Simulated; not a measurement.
Computed with DFT PBE, scalar-relativistic, plane waves, PAW. All cells share a 420 eV cutoff and Γ-centred k meshes spaced at most about 0.3 Å⁻¹ (about 0.25 or finer for metals, 2π included). Spin is collinear.

Each guess is relaxed in cell and atoms at zero pressure, on a coarse mesh first where it starts far from rest and then on a converged one. The steps can't lower the symmetry of the start, but it can rise. Energies are static (0 K, no zero-point motion).

Two unrelaxed guesses for MnPt:

A. (collinear spin from parallel moments)

```cif
data_structure
_symmetry_space_group_name_H-M 'F-43m'
_symmetry_Int_Tables_number 216
_cell_length_a 5.2693
_cell_length_b 5.2693
_cell_length_c 5.2693
_cell_angle_alpha 90.000
_cell_angle_beta 90.000
_cell_angle_gamma 90.000
_cell_volume 146.30
loop_
_atom_site_label
_atom_site_type_symbol
_atom_site_symmetry_multiplicity
_atom_site_Wyckoff_symbol
_atom_site_fract_x
_atom_site_fract_y
_atom_site_fract_z
_atom_site_occupancy
Mn1 Mn 4 a 0.00000 0.00000 0.00000 1
Pt1 Pt 4 d 0.25000 0.25000 0.75000 1
```

B. (collinear spin from parallel moments)

```cif
data_structure
_symmetry_space_group_name_H-M 'Pm-3m'
_symmetry_Int_Tables_number 221
_cell_length_a 3.0339
_cell_length_b 3.0339
_cell_length_c 3.0339
_cell_angle_alpha 90.000
_cell_angle_beta 90.000
_cell_angle_gamma 90.000
_cell_volume 27.93
loop_
_atom_site_label
_atom_site_type_symbol
_atom_site_symmetry_multiplicity
_atom_site_Wyckoff_symbol
_atom_site_fract_x
_atom_site_fract_y
_atom_site_fract_z
_atom_site_occupancy
Mn1 Mn 1 a 0.00000 0.00000 0.00000 1
Pt1 Pt 1 b 0.50000 0.50000 0.50000 1
```

Task: Where do they end, and which end is lower?

Result: B ends lower, by 1.03 eV/atom. A: F-43m at 18.3 Å³/atom → F-43m (zinc blende type) at 23.6 Å³/atom; B: Pm-3m at 14.0 Å³/atom → Pm-3m (caesium chloride type) at 15.2 Å³/atom. Counting all near atoms (those within 1.25 times the shortest distance at each site; a plus sign parts nearer from farther groups), the end of A has Mn 4, Pt 4 and the end of B has Mn 8+6, Pt 8+6. End of A. Conventional cell: a = 5.737 Å. Mn is surrounded by 4 Pt at 2.48 Å; around Pt lie 4 Mn at 2.48 Å. End of B. Conventional cell: a = 3.124 Å. Mn has 8 Pt at 2.71 Å and 6 Mn at 3.12 Å; around Pt lie 8 Mn at 2.71 Å and 6 Pt at 3.12 Å.

Ends held by symmetry can be saddle points. Neither end is the lowest form computed: that has the tetragonally distorted caesium chloride type, space group P4/mmm (No. 123), is reached from a cell as deposited in COD and lies 27 meV/atom below the better end. These runs have no spin–orbit coupling, which can matter for Pt. The magnetic state reached may not be the lowest. Some candidate types were left out of the draw beforehand, so a known form may be missing.
